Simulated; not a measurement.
**¹⁷O nuclear quadrupole resonance in CuHO**

Cell: a structure deposited in the COD, ions relaxed with PBE at fixed cell.

```
Cu H O
1.0
     5.69990    0.00000    0.00000
    -0.02469    5.87575    0.00000
    -0.36163   -0.16023    8.05650
Cu H O
8 8 8
Direct
  0.53220 0.74281 0.37651
  0.26097 0.99139 0.13483
  0.25481 0.51014 0.11685
  0.02961 0.74871 0.37828
  0.76187 0.99459 0.63067
  0.48743 0.75586 0.86983
  0.25652 0.50108 0.61623
  0.98342 0.75408 0.87505
  0.67820 0.01352 0.18568
  0.52950 0.34056 0.43057
  0.97226 0.35874 0.29467
  0.66288 0.48854 0.06094
  0.17651 0.01713 0.58741
  0.48353 0.15640 0.81187
  0.95451 0.14485 0.96009
  0.84797 0.48252 0.66796
  0.96236 0.00583 0.02491
  0.54589 0.01876 0.26007
  0.51987 0.48180 0.98802
  0.97222 0.49742 0.22956
  0.03594 0.01507 0.51168
  0.47613 0.02036 0.73913
  0.53709 0.47587 0.50409
  0.98979 0.48733 0.74211
```

Sites (sets of like atoms) are named by element and the number of their first atom in this list.

The numbers come from a DFT calculation (PBE, plane waves and PAW, scalar-relativistic, 420 eV cutoff, Γ-centred 4×4×3 k-points, Fermi–Dirac smearing 0.02 eV).

¹⁷O: I = 5/2, Q = -25.58 mb (year-2017 value). Static lattice, zero field.

Question: Predict the zero-field ¹⁷O lines of each site.

Answer: For I = 5/2 and η = 0 the lines are 3|C_Q|/20 and twice that; η pulls their ratio below 2. At large η the states mix, and weaker lines appear at sums of the main ones; lines under 5 % of the strongest are left out.

```
site  atoms  V_zz (10²¹ V/m²)  C_Q (MHz)     η  line frequencies (MHz)
 O17     17              9.74      -6.02  0.37              1.03, 1.76
 O18     18              9.13      -5.65  0.47              1.03, 1.63
 O19     19              9.34      -5.78  0.43              1.03, 1.68
 O20     20              9.81      -6.07  0.34              1.02, 1.78
 O21     21              8.87      -5.48  0.70        1.18, 1.53, 2.70
 O22     22              9.67      -5.98  0.45              1.07, 1.73
 O23     23              9.75      -6.03  0.45              1.09, 1.74
 O24     24              9.17      -5.67  0.70        1.22, 1.58, 2.79
```

At O17, O18, O19, O20, O21 and O22 and others V_zz points along its shortest bond, to H (within 12°) in each case.

Time and hardware: the run behind this (24 atoms in its input) took 5.7 min of wall time on 2 threads of Arm Neoverse V2, with a peak memory of 1.2 GiB. The command was `dft run input.yaml --threads 2 --pin off --max-ram 5120MiB --backend cpu --events-out ev --progress --plain --runs-dir out`. The host was shared, so the time is rough. The program was a development build.
